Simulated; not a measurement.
# GdIn3 (Pm-3m): settings compared

One crystal, GdIn3, is run at these levels: RPBE, revPBE, PBE; tasks: relaxation of cell and atoms.

Everything below comes from runs of the program. Logs are shortened: lines on timing, memory, paths and dates and some standing lists are left out, and cuts for length are marked.

## (1) The crystal as given

The structure is cubic, space group Pm-3m (No. 221). Conventional cell: a = 4.639 Å, b = 4.639 Å, c = 4.639 Å, α = 90.00°, β = 90.00°, γ = 90.00°. Gd (site symmetry m-3m) is surrounded by 12 In at 3.28 Å. In (site symmetry 4/mmm) has 4 Gd at 3.28 Å and 8 In at 3.28 Å as nearest neighbours.

The cell comes from a database or a generator and needn't be the stable form of this composition.

## (2) Relaxation of cell and atoms, RPBE, collinear spin, ferromagnetic start

The input, input.yaml:

```yaml
crystal:
  lattice:
    - [4.63934027, 0.0, 0.0]
    - [0.0, 4.63934027, 0.0]
    - [0.0, 0.0, 4.63934027]
  atoms:
    - { symbol: Gd, position: [0.0, 0.0, 0.0], spin: 7.0 }
    - { symbol: In, position: [0.5, 0.5, 0.0] }
    - { symbol: In, position: [0.0, 0.5, 0.5] }
    - { symbol: In, position: [0.5, 0.0, 0.5] }
hamiltonian:
  xc: rpbe
  pseudopotentials: { kind: paw }
magnetization:
  spin_polarized: true
kpoints:
  mp_grid: { grid: [5, 5, 5] }
scf:
  occupations: { method: fermi_dirac, width: 0.05 }
output:
  forces: true
  stress: true
  eigenvalues: true
  write_density: true
  write_potential: true
  elf: true
  volumetric_format: npy
relax:
  f_tol: 0.01
  max_steps: 40
  cell: { stress_tol: 0.05 }
```

Potentials or basis: built-in PAW.

Command:

```
> dft run input.yaml --threads 2 --pin off --max-ram 5632MiB --backend cpu --events-out ev --progress --plain --runs-dir out
```

Standard output:

```text
Warning: RAYON_NUM_THREADS=2 ignored (pool sized by the plan → 2); use --threads N
Engine: dft, aarch64-unknown-linux-gnu
Pseudopotentials: kind: paw
Pseudopotential: Gd, paw, valence charge 18, recommended cutoff 420 eV (normal), Gd.paw
Pseudopotential: In, paw, valence charge 13, recommended cutoff 420 eV (normal), In.paw
Functional definition: RPBE
  parameter kappa = 0.804
  parameter beta = 0.06672455060314922
  exchange = rpbe_x(kappa = kappa, mu = beta*pi^2/3)
  correlation = pbe_c(beta = beta)
Crystal: 4 atoms, lattice volume = 99.855 Å³
Basis set: ecut = 420 eV, 1935 PW (Γ), exchange–correlation on 64×64×64 points (8 copies of the dense FFT grid, shifted against one another)
Bands: 39, of which v1, the nominal top of the filled ones, is band 29 counted from 1 (28 counted from 0)
Symmetry: 48 space group operations
Space group: Pm-3m (ITA 221), of the structure as read, at distance tolerance 4.6e-5 Å
Magnetic group: BNS 221.92 (UNI 1594), of the structure as read, at distance tolerance 4.6e-5 Å
k-points: 10 of 125
Non-local potential: Gd, projectors of the file, l = 0: 3, l = 1: 2, l = 2: 2, l = 3: 3
Non-local potential: In, projectors of the file, l = 0: 2, l = 1: 2, l = 2: 2, l = 3: 2
PAW form: soft (Blöchl's): semilocal exchange-correlation on the pseudo side does not see the compensation charge
PAW frozen core: Gd, regenerated for the run's functional, and the local potential with it (the file was generated under x = pbe(κ = 0.804, μ = 0.2195149727645171), c = pbe(β = 0.06672455060314922))
PAW frozen core: In, regenerated for the run's functional, and the local potential with it (the file was generated under x = pbe(κ = 0.804, μ = 0.2195149727645171), c = pbe(β = 0.06672455060314922))
PAW one-centre angular grid: Gd, 590 points (default); XC on 64 Gauss nodes
PAW one-centre angular grid: In, 590 points (default); XC on 64 Gauss nodes
Initial density: superposition of atomic densities (chi_scale 0.1, normalization cell, long waves kept (reshape's long-wave potential 0.00 eV rms))
Starting moments: Σ|m| = 7 μB on 1 of 4 sites
Initial wavefunctions: pseudopotential atomic-orbital guess
Functional: x = rpbe, c = pbe(β = 0.06672455060314922)
SCF iter   1: F=—  HF=-26164.522487 eV  |F-HF|=—  |Δ(HF+E_count)|=         —  Δρ=2.09e-2 (↑2.09e-2 ↓1.89e-2)  dr2=3.97e0  dr2_m=4.49e-2  M=6.600 μB ∫|m|=7.052 μB  β_m=0.30  ethr=3.10e-3  ⟨swp⟩=6.4  Hψ=3038  notcnv=0
Mixer restart at iter 1: flushing history
preconditioner: auto → Kerker (q_TF=auto, 2.485 Å⁻¹)  [metal: Δε(μ)=0.123 eV  Ē_g=12.807 eV  σ=0.050 eV  W_gap=0.48  n_scr=26 (ndim 8)  ℏωp=27.6 eV  f_vac=0.000  D(μ)=3.42/eV (n_scr^D=26)]
spin=Collinear: Kerker preconditioning applied to the charge; magnetization (m = ρ↑ − ρ↓) channel mixes plain (no charge-response kernel on spin).
SCF iter   2: F=—  HF=-26163.907133 eV  |F-HF|=—  |Δ(HF+E_count)|=   6.15e-1  Δρ=1.48e-2 (↑1.38e-2 ↓1.48e-2)  dr2=1.85e0  dr2_m=3.11e-2  M=6.639 μB ∫|m|=7.067 μB  β_m=0.53  ethr=3.10e-3  ⟨swp⟩=2.9  Hψ=1111  notcnv=0  defer=32
SCF iter   3: F=—  HF=-26163.540362 eV  |F-HF|=—  |Δ(HF+E_count)|=   3.67e-1  Δρ=6.99e-3 (↑6.55e-3 ↓6.99e-3)  dr2=2.07e-1  dr2_m=1.95e-2  M=6.732 μB ∫|m|=7.095 μB  β_m=0.56  ethr=3.10e-3  ⟨swp⟩=3.5  Hψ=1512  notcnv=0  defer=34
SCF iter   4: F=—  HF=-26163.522593 eV  |F-HF|=—  |Δ(HF+E_count)|=   1.78e-2  Δρ=5.93e-3 (↑1.76e-3 ↓5.93e-3)  dr2=4.48e-2  dr2_m=8.39e-3  M=6.799 μB ∫|m|=7.133 μB  β_m=0.78  ethr=3.63e-4  ⟨swp⟩=3.0  Hψ=1139  notcnv=0  defer=33
SCF iter   5: F=—  HF=-26163.584137 eV  |F-HF|=—  |Δ(HF+E_count)|=   6.15e-2  Δρ=2.92e-3 (↑9.10e-4 ↓2.92e-3)  dr2=1.89e-2  dr2_m=2.22e-3  M=6.877 μB ∫|m|=7.179 μB  β_m=0.89  ethr=7.87e-5  ⟨swp⟩=2.8  Hψ=1725  notcnv=0  defer=35
SCF iter   6: F=—  HF=-26163.584183 eV  |F-HF|=—  |Δ(HF+E_count)|=   4.59e-5  Δρ=6.25e-4 (↑2.88e-4 ↓6.25e-4)  dr2=4.41e-4  dr2_m=6.56e-5  M=6.904 μB ∫|m|=7.204 μB  β_m=0.94  ethr=3.32e-5  ⟨swp⟩=2.8  Hψ=1567  notcnv=0  defer=35
SCF iter   7: F=—  HF=-26163.585811 eV  |F-HF|=—  |Δ(HF+E_count)|=   1.63e-3  Δρ=8.60e-5 (↑6.96e-5 ↓8.60e-5)  dr2=3.60e-5  dr2_m=3.34e-7  M=6.893 μB ∫|m|=7.197 μB  β_m=0.97  ethr=7.74e-7  ⟨swp⟩=2.0  Hψ=1517  notcnv=0  defer=35
SCF iter   8: F=—  HF=-26163.585825 eV  |F-HF|=—  |Δ(HF+E_count)|=   1.42e-5  Δρ=3.10e-5 (↑1.71e-5 ↓3.10e-5)  dr2=2.30e-6  dr2_m=1.28e-7  M=6.892 μB ∫|m|=7.196 μB  β_m=0.99  ethr=6.31e-8  ⟨swp⟩=2.0  Hψ=1288  notcnv=0  defer=35
[... 60 lines left out ...]
SCF iter   5: F=—  HF=-26163.643572 eV  |F-HF|=—  |Δ(HF+E_count)|=   7.30e-9  Δρ=4.66e-7 (↑3.68e-7 ↓4.66e-7)  dr2=2.40e-10  dr2_m=8.94e-11  M=6.915 μB ∫|m|=7.192 μB  β_m=0.80  ethr=4.15e-11  ⟨swp⟩=2.0  Hψ=1360  notcnv=0
SCF iter   6: F=—  HF=-26163.643572 eV  |F-HF|=—  |Δ(HF+E_count)|=   6.14e-9  Δρ=4.35e-7 (↑1.43e-7 ↓4.35e-7)  dr2=2.56e-10  dr2_m=4.31e-11  M=6.915 μB ∫|m|=7.192 μB  β_m=0.90  ethr=1.00e-12  ⟨swp⟩=2.0  Hψ=1363  notcnv=0
SCF iter   7: F=—  HF=-26163.643572 eV  |F-HF|=—  |Δ(HF+E_count)|=  1.82e-10  Δρ=6.79e-8 (↑6.79e-8 ↓4.48e-8)  dr2=7.45e-12  dr2_m=4.99e-13  M=6.915 μB ∫|m|=7.192 μB  β_m=0.95  ethr=1.00e-12  ⟨swp⟩=2.0  Hψ=1356  notcnv=0
SCF iter   8: F=-26163.643572 eV  HF=-26163.643572 eV  |F-HF|=1.46e-11  |Δ(HF+E_count)|=  2.18e-11  Δρ=1.49e-8 (↑1.18e-8 ↓1.49e-8)  dr2=4.84e-13  dr2_m=1.24e-14  M=6.915 μB ∫|m|=7.192 μB  ethr=1.00e-12  ⟨swp⟩=4.0  Hψ=3053  notcnv=0
SCF 5 converged in 8 iterations: F = -26163.643572 eV  dr2 = 4.84e-13
relax step   5: F+E_penalty+E_count = -26163.64357197 eV  Δ(F+E_penalty+E_count) = -1.867e-3 eV  max|allowed force component| = 1.131e-29 eV/Å  Δτ_max = 0.0000 Å  P = -0.008 GPa  Ω = 106.155 Å³  stress off target by 8.16e-3 GPa  SCF on the basis re-selected at this cell (its energy is not comparable with the rows above)  (8 SCF iters)
basis re-selected at this cell: Δ(F+E_penalty+E_count) = -1.867e-3 eV, ΔP = -0.005 GPa vs the last step (what re-selecting the basis moved, of the pressure what is left beyond the Pulay correction that the steps carried, after the strain that the cell walked since its last selection, with what the two solves' SCF thresholds leave and, on support functions, any second-order correction that the steps lacked; it is no measure of the basis error at this ecutwfc). This SCF's stress stands 8.16e-3 GPa from its target on what of the cell is left free (relax.cell.stress_tol is 5.00e-2 GPa) and its largest allowed force component is 1.13e-29 eV/Å (relax.f_tol is 1.00e-2 eV/Å): within both
SCF converged after 8 iterations
Magnetization: 6.9145 μB (31.9573 up, 25.0427 down)
Absolute magnetization: 7.1877 μB (∫|ρ↑−ρ↓|, with the PAW one-centre terms)
Spin contamination: 0.1758 ħ² per cell (⟨S²⟩ above its minimum at these occupations)
Per-site moments (μB) at R_I (Å): [(6.983106912075962, 1.3810916641832702), (-0.03250763994470277, 1.3810916641832702), (-0.03250763994470367, 1.3810916641832702), (-0.03250763994470488, 1.3810916641832702)]
Free energy (F): -26163.643572 eV
Harris-Foulkes:  -26163.643572 eV  (|F-HF|=1.46e-11)
Internal energy: -26163.616214 eV  (E = F + TS)
E sigma→0 (E₀):  -26163.629893 eV
Entropy (-TS):   -0.027358 eV (-6.839 meV/atom)
Fermi energy:    11.429081 eV
--- Per-component energies (eV) ---
  E_band       = -63.622923
  E_kinetic    = 1126.825392
  E_local      = -5226.962042  (includes V_loc(G=0)·N_el)
  E_nonlocal   = 1387.898815
  E_hartree    = 2102.975122
  E_xc         = -881.521474
  E_vxc        = -549.995449  (∫ρ·V_xc dr)
  E_paw        = -18945.904748  (= ΣΔE_a)
  E_vpaw       = -1007.339958  (= ΣTr[D̂ρ^β])
  E_aug_tail   = 0.000077  (compensation charges beyond the density's cutoff)
  E_ewald      = -5726.994566
  E_core_change = 0.067211  (= ΣΔE_core)
  E_smearing   = -0.027358  (= −TS)
  E_closure    = -0.000000  (closes the sum)
  Σ components = -26163.643572   (vs F -26163.643572, Δ=0.00e0)
--- Forces (eV/Å), atoms counted from 1 ---
  atom   1  Gd     0.00000000    -0.00000000     0.00000000
  atom   2  In     0.00000000    -0.00000000     0.00000000
  atom   3  In     0.00000000     0.00000000     0.00000000
  atom   4  In    -0.00000000    -0.00000000    -0.00000000
  max |Σ_I F_I| component: 1.45e-29 eV/Å
--- Stress (GPa, compression-positive) ---
       -0.008157      -0.000000      -0.000000
       -0.000000      -0.008157      -0.000000
       -0.000000      -0.000000      -0.008157
  P = ⅓ Tr σ = -0.0082 GPa (-0.082 kbar)
--- Band table (eV; the first three rows and the last of 20) ---
  k-point 0 ↑: bands = ["-33.7584", "-11.1785", "-11.1785", "-11.1785", "-3.1020", "-3.1020", "-3.1020", "-3.0990", "-2.9456", "-2.9456", "-2.8400", "-2.8400", "-2.8400", "-2.7642", "-2.7642", "-2.6358", "-2.6166", "-2.6166", "-2.6166", "2.8057", "6.8333", "6.8333", "6.8333", "6.8380", "6.8380", "6.8380", "6.8533", "8.7026", "8.7026", "10.3043", "10.3043", "10.3043", "13.4057", "13.4057", "13.4057", "14.1659", "14.8197", "14.8197", "15.4679"]
  k-point 1 ↑: bands = ["-33.7582", "-11.1899", "-11.1791", "-11.1791", "-3.0932", "-3.0674", "-3.0606", "-3.0606", "-2.9367", "-2.9174", "-2.8487", "-2.8348", "-2.8348", "-2.7872", "-2.7637", "-2.6645", "-2.6645", "-2.6579", "-2.6165", "3.1127", "6.8163", "6.8278", "6.8366", "6.8366", "6.8431", "6.8431", "6.8533", "7.3667", "8.9578", "10.3018", "10.3018", "11.2176", "12.8733", "13.0805", "13.0805", "13.4267", "14.6855", "15.6792", "16.2248"]
  k-point 2 ↑: bands = ["-33.7580", "-11.2082", "-11.1800", "-11.1800", "-3.0773", "-2.9987", "-2.9525", "-2.9525", "-2.9183", "-2.8644", "-2.8543", "-2.8463", "-2.8351", "-2.8351", "-2.7747", "-2.7747", "-2.7656", "-2.7084", "-2.6165", "3.9868", "5.5577", "6.8130", "6.8395", "6.8395", "6.8428", "6.8533", "6.8543", "6.8543", "9.7051", "10.2402", "10.2402", "11.0889", "12.5586", "13.0555", "13.0555", "13.4620", "14.6449", "14.9515", "15.6788"]
  k-point 9 ↓: bands = ["-30.6358", "-8.9608", "-8.9572", "-8.9572", "-3.0193", "-2.9925", "-2.9897", "-2.9897", "-2.9535", "-2.9535", "-2.9271", "-2.8449", "-2.8169", "-2.8169", "-2.8065", "-2.8065", "-2.6801", "-2.6801", "-2.6489", "5.9350", "6.8722", "6.8722", "8.7829", "9.8381", "9.8381", "9.8699", "12.0315", "12.0419", "12.0419", "12.0742", "12.0742", "12.0791", "12.1457", "14.3611", "15.1700", "15.1700", "16.1579", "16.1579", "16.6088"]
--- Relaxed structure (4 steps of the walk, 4 accepted, 1 SCFs on fresh bases) ---
  F+E_penalty+E_count = -26163.64357197 eV   max|allowed force component| = 1.131e-29 eV/Å   (the final SCF, on the basis selected at the relaxed cell)
  cell:  # Å, volume = 106.1550 Å³
    - [4.73492984816584, -5.216060266048763e-34, 1.2037062152420224e-34]
    - [-5.858036914177842e-34, 4.73492984816584, 0.0]
    - [-8.024708101613481e-36, 0.0, 4.73492984816584]
  atoms:
    - { symbol: Gd, position: [9.340427997620907e-35, -1.4918739163025402e-35, -1.2972816663708278e-36] }
    - { symbol: In, position: [0.5, 0.5, 2.1621361105760933e-36] }
    - { symbol: In, position: [-1.7297088884380904e-35, 0.5, 0.5] }
    - { symbol: In, position: [0.5, 5.837767498542879e-36, 0.5] }
```

Wall time 17 s (2 threads of Arm Neoverse V2, shared host); peak memory 0.43 GiB.

What came out:

```yaml
Free_energy: -26163.6436 eV
Relaxed_volume: 26.54 Å³/atom
Relaxed_cell: a = 4.735 Å, b = 4.735 Å, c = 4.735 Å, α = 90.00°, β = 90.00°, γ = 90.00°
Space_group_after_relaxing_to_0.05_Å: Pm-3m (No. 221)
Energy_gained_by_relaxing: 14.4 meV/atom
Ionic_steps: 5
Pressure_after_relaxing: 0.0 GPa
Band_gap_on_the_k_mesh: none (metal or under the smearing width)
Net_moment: 6.91 μB per cell
Absolute_moment: 7.19 μB per cell
Site_moments: Gd +6.98; In -0.03 μB
```

Step by step:
```tsv
step	energy change (eV)	largest force (eV/Å)	volume (Å³)
1	0.0000	0.0000	99.85
2	-0.0515	0.0000	107.92
3	-0.0557	0.0000	106.40
4	-0.0559	0.0000	106.16
5	-0.0577	0.0000	106.16
```

Final structure:
```
Gd In
1.0
     4.73493    0.00000    0.00000
     0.00000    4.73493    0.00000
     0.00000    0.00000    4.73493
Gd In
1 3
Direct
  0.00000 0.00000 0.00000
  0.50000 0.50000 0.00000
  0.00000 0.50000 0.50000
  0.50000 0.00000 0.50000
```

Levels at points of the mesh, in eV from the Fermi level:
Spin up:
| k point | band 28 | band 29 | band 30 | band 31 | band 32 | band 33 | band 34 | band 35 | band 36 | band 37 |
| --- | --- | --- | --- | --- | --- | --- | --- | --- | --- | --- |
| (0.00, 0.00, 0.00) | -2.73 | -2.73 | -1.12 | -1.12 | -1.12 | 1.98 | 1.98 | 1.98 | 2.74 | 3.39 |
Spin down:
```csv
k point,band 23,band 24,band 25,band 26,band 27,band 28
"(0.00, 0.00, 0.00)",-1.18,-1.18,-1.18,0.50,0.50,0.50
```

Caveat: the plane-wave basis is chosen anew once the cell has moved, so the energies of steps on either side of that aren't comparable; spin-orbit coupling is left out, which moves the levels of the heavy elements; without U or exact exchange the f levels are misplaced, which can shift volumes; the PAW data sets come from PBE, with cores solved anew for the run's functional, which leaves a small shift of forces and pressure.

## (3) Relaxation of cell and atoms, revPBE, collinear spin, ferromagnetic start

input.yaml: that of step 2 with these lines changed.

```diff
@@ -11,3 +11,3 @@
 hamiltonian:
-  xc: rpbe
+  xc: revpbe
   pseudopotentials: { kind: paw }
@@ -23,6 +23,2 @@
   eigenvalues: true
-  write_density: true
-  write_potential: true
-  elf: true
-  volumetric_format: npy
 relax:
```

Potentials or basis: built-in PAW.

Command:

```
> dft run input.yaml --threads 2 --pin off --max-ram 5632MiB --backend cpu --events-out ev --progress --plain --runs-dir out
```

Wall time 15 s (2 threads of Arm Neoverse V2, shared host); peak memory 0.42 GiB.

The run converged. Its results:

```
Free energy                            : -26153.2336 eV
Relaxed volume                         : 26.23 Å³/atom
Relaxed cell                           : a = 4.717 Å, b = 4.717 Å, c = 4.717 Å, α = 90.00°, β = 90.00°, γ = 90.00°
Space group after relaxing (to 0.05 Å) : Pm-3m (No. 221)
Energy gained by relaxing              : 9.7 meV/atom
Ionic steps                            : 5
Pressure after relaxing                : 0.0 GPa
Band gap on the k mesh                 : none (metal or under the smearing width)
Net moment                             : 6.91 μB per cell
Absolute moment                        : 7.19 μB per cell
Site moments                           : Gd +6.98; In -0.03 μB
```

The path:
```tsv
step	energy change (eV)	largest force (eV/Å)	volume (Å³)
1	0.0000	0.0000	99.85
2	-0.0339	0.0000	106.44
3	-0.0372	0.0000	105.10
4	-0.0373	0.0000	104.93
5	-0.0388	0.0000	104.93
```

Final structure:
```
Gd In
1.0
     4.71671    0.00000    0.00000
     0.00000    4.71671    0.00000
     0.00000    0.00000    4.71671
Gd In
1 3
Direct
  0.00000 0.00000 0.00000
  0.50000 0.50000 0.00000
  0.00000 0.50000 0.50000
  0.50000 0.00000 0.50000
```

Levels at points of the mesh, in eV from the Fermi level:
Spin up:
```
           k point  band 30  band 31  band 32  band 33  band 34  band 35
(0.00, 0.00, 0.00)    -1.14    -1.14    -1.14     1.99     1.99     1.99
```
Spin down:
| k point | band 22 | band 23 | band 24 | band 25 | band 26 | band 27 | band 28 | band 29 |
| --- | --- | --- | --- | --- | --- | --- | --- | --- |
| (0.00, 0.00, 0.00) | -2.66 | -1.19 | -1.19 | -1.19 | 0.52 | 0.52 | 0.52 | 0.67 |

Caveat: the plane-wave basis is chosen anew once the cell has moved, so the energies of steps on either side of that aren't comparable; spin-orbit coupling is left out, which moves the levels of the heavy elements; without U or exact exchange the f levels are misplaced, which can shift volumes; the PAW data sets come from PBE, with cores solved anew for the run's functional, which leaves a small shift of forces and pressure. The state reached can hang on the start; a lower one may exist.

## (4) Relaxation of cell and atoms, PBE, collinear spin, ferromagnetic start

input.yaml: that of step 3 with these lines changed.

```diff
@@ -11,3 +11,3 @@
 hamiltonian:
-  xc: revpbe
+  xc: pbe
   pseudopotentials: { kind: paw }
```

Command:

```
> dft run input.yaml --threads 2 --pin off --max-ram 5632MiB --backend cpu --events-out ev --progress --plain --runs-dir out
```

Run time: 12 s. Hardware: 2 threads of Arm Neoverse V2, shared host; peak memory 0.41 GiB.

Results (log left out):

```
Free energy                            : -26127.5392 eV
Relaxed volume                         : 25.49 Å³/atom
Relaxed cell                           : a = 4.672 Å, b = 4.672 Å, c = 4.672 Å, α = 90.00°, β = 90.00°, γ = 90.00°
Space group after relaxing (to 0.05 Å) : Pm-3m (No. 221)
Energy gained by relaxing              : 1.7 meV/atom
Ionic steps                            : 4
Pressure after relaxing                : 0.0 GPa
Band gap on the k mesh                 : none (metal or under the smearing width)
Net moment                             : 6.90 μB per cell
Absolute moment                        : 7.19 μB per cell
Site moments                           : Gd +6.98; In -0.04 μB
```

Step by step:
```csv
step,energy change (eV),largest force (eV/Å),volume (Å³)
1,0.0000,0.0000,99.85
2,-0.0055,0.0000,102.63
3,-0.0064,0.0000,101.96
4,-0.0069,0.0000,101.96
```

Final structure:
```
CELL_PARAMETERS angstrom
4.67169 0.00000 0.00000
0.00000 4.67169 0.00000
0.00000 0.00000 4.67169
ATOMIC_POSITIONS crystal
Gd 0.00000 0.00000 0.00000
In 0.50000 0.50000 0.00000
In 0.00000 0.50000 0.50000
In 0.50000 0.00000 0.50000
```

Levels at points of the mesh, in eV from the Fermi level:
Spin up:
```tsv
k point	band 28	band 29	band 30	band 31	band 32	band 33	band 34	band 35	band 36	band 37
(0.00, 0.00, 0.00)	-2.75	-2.75	-1.17	-1.17	-1.17	2.03	2.03	2.03	2.86	3.57
```
Spin down:
| k point | band 22 | band 23 | band 24 | band 25 | band 26 | band 27 | band 28 | band 29 |
| --- | --- | --- | --- | --- | --- | --- | --- | --- |
| (0.00, 0.00, 0.00) | -2.67 | -1.23 | -1.23 | -1.23 | 0.55 | 0.55 | 0.55 | 0.71 |

Caveat: the plane-wave basis is chosen anew once the cell has moved, so the energies of steps on either side of that aren't comparable; spin-orbit coupling is left out, which moves the levels of the heavy elements; without U or exact exchange the f levels are misplaced, which can shift volumes.

## (5) The runs side by side

```csv
level,gap on the mesh (eV),pressure (GPa),moment (μB),relaxed volume (Å³/atom)
RPBE,none,0.0,6.91,26.54
revPBE,none,0.0,6.91,26.23
PBE,none,0.0,6.90,25.49
```

Alike in all rows: task relaxation of cell and atoms; potentials or basis built-in PAW; spin collinear, ferromagnetic start; cell relaxed; k mesh 5 × 5 × 5; cutoff (eV) 420; smearing fermi-dirac 0.05 eV.

Caveats: the plane-wave basis is chosen anew once the cell has moved, so the energies of steps on either side of that aren't comparable; spin-orbit coupling is left out, which moves the levels of the heavy elements; without U or exact exchange the f levels are misplaced, which can shift volumes; the PAW data sets come from PBE, with cores solved anew for the run's functional, which leaves a small shift of forces and pressure (some runs).

Total energies depend on the potentials used, so only differences within one code and one set of settings carry meaning.
